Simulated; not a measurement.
A series in volume ratio on LaSF

Results calculated with an electronic-structure code, not measured. Plane-wave density functional theory, PAW datasets, Gaussian smearing 0.05 eV: equation of state, the given cell scaled in volume with shape and atoms relaxed at each volume.

The cell before it is scaled or strained (space group P4/nmm, No. 129):
```
LaSF
1.0
      4.0566     0.0000     0.0000
      0.0000     4.0566     0.0000
      0.0000     0.0000     7.0258
La S F
2 2 2
Direct
  0.50000 0.00000 0.23170
  0.00000 0.50000 0.76830
  0.50000 0.00000 0.64940
  0.00000 0.50000 0.35060
  0.00000 0.00000 0.00000
  0.50000 0.50000 0.00000
```

Settings of every row: paw set soft_2; functional PBE; spin treatment none; moment partition spheres; spin axis none; wave cutoff 420 eV; k mesh 8x8x4; symmetry use detected.

Atom hubbard u: 0 on all atoms.

| row | volume ratio | V (Å³/atom) | energy above given cell (meV per atom) | pressure (GPa) |
| --- | --- | --- | --- | --- |
| 1 | 0.945 | 18.21 | 18.31 | 5.82 |
| 2 | 0.96 | 18.499 | ? | ? |
| 3 | 0.98 | 18.884 | 2.26 | 1.928 |
| 4 | 1 | 19.269 | 0 | 0.005 |
| 5 | 1.02 | 19.655 | 2.09 | -1.723 |
| 6 | 1.04 | 20.04 | 8.1 | -3.265 |
| 7 | 1.07 | 20.618 | 23.66 | -5.3 |
| 8 | 1.1 | 21.196 | 45.93 | -7.015 |

Question: what energy above given cell and pressure should row 2 give?

Worked fit of energy above given cell. Take u = (V_r/V)^(2/3) − 1 with V_r = 19.655 Å³ an atom, which is twice the finite (Eulerian) strain; such expansions in the strain, on which the Birch-Murnaghan equation of state is built, carry the rest volume and the bulk modulus. The shown rows have u = 0.05223, 0.02704, 0.01331, 0, -0.01285, -0.03139, -0.04908. Least squares give energy above given cell = 2.091 − 316.48 × u + 11874.5 × u² + 2493 × u³ meV per atom; a parabola predicts inner rows, each left out in turn, worse (root mean square 0.09 against 0.017 meV per atom). The rows lie off it by 0.00, 0.00, 0.01, 0.00, -0.01, 0.01, 0.00. Its lowest point lies at u = 0.0133, or V = 19.27 Å³ an atom, and the curvature there gives the bulk modulus with shape and atoms relaxed, B = (4/9)(1 + u)² E″(u)/V = 90.9 GPa. The withheld row has u = 0.04124, so the fit gives 2.091 − 316.48 × (0.04124) + 11874.5 × (0.04124)² + 2493 × (0.04124)³ = 9.41 meV per atom.

The calculation gave 9.41 meV per atom. The fit meets it to the printed digit.

Worked fit of pressure. Take u = (V_r/V)^(2/3) − 1 with V_r = 19.655 Å³ an atom, which is twice the finite (Eulerian) strain; such expansions in the strain, on which the Birch-Murnaghan equation of state is built, carry the rest volume and the bulk modulus. The shown rows have u = 0.05223, 0.02704, 0.01331, 0, -0.01285, -0.03139, -0.04908. Least squares give pressure = −1.7214 + 125.023 × u + 359.85 × u² + 210.3 × u³ GPa; a parabola predicts inner rows, each left out in turn, worse (root mean square 0.0084 against 0.0042 GPa). The rows lie off it by 0.000, 0.002, -0.002, -0.002, 0.004, -0.002, 0.001. The pressure vanishes at u = 0.0133, or V = 19.27 Å³ an atom, and there the bulk modulus with shape and atoms relaxed is B = −V dP/dV = (2/3)(1 + u) dP/du = 91 GPa. The withheld row has u = 0.04124, so the fit gives −1.7214 + 125.023 × (0.04124) + 359.85 × (0.04124)² + 210.3 × (0.04124)³ = 4.061 GPa.

The calculation gave 4.06 GPa. The fit lies 0.001 GPa (0.0078 % of the column's range) above it, one unit of the last digit.

Wall time of the runs with 6 atoms in the input, where recorded: PBE fixed-volume relaxation (7 runs), 1.7 to 4.8 s each; PBE single point, 8.1 s. They ran on 4 threads of AMD EPYC 9R45 (Zen 5). Launch command: `dft run input.yaml --threads 4 --pin off --max-ram 8192MiB --backend cpu --events-out ev --progress --plain --runs-dir out`. The times give a sense of scale, and aren't a controlled comparison. The hosts were shared with other jobs. The program was a development build.
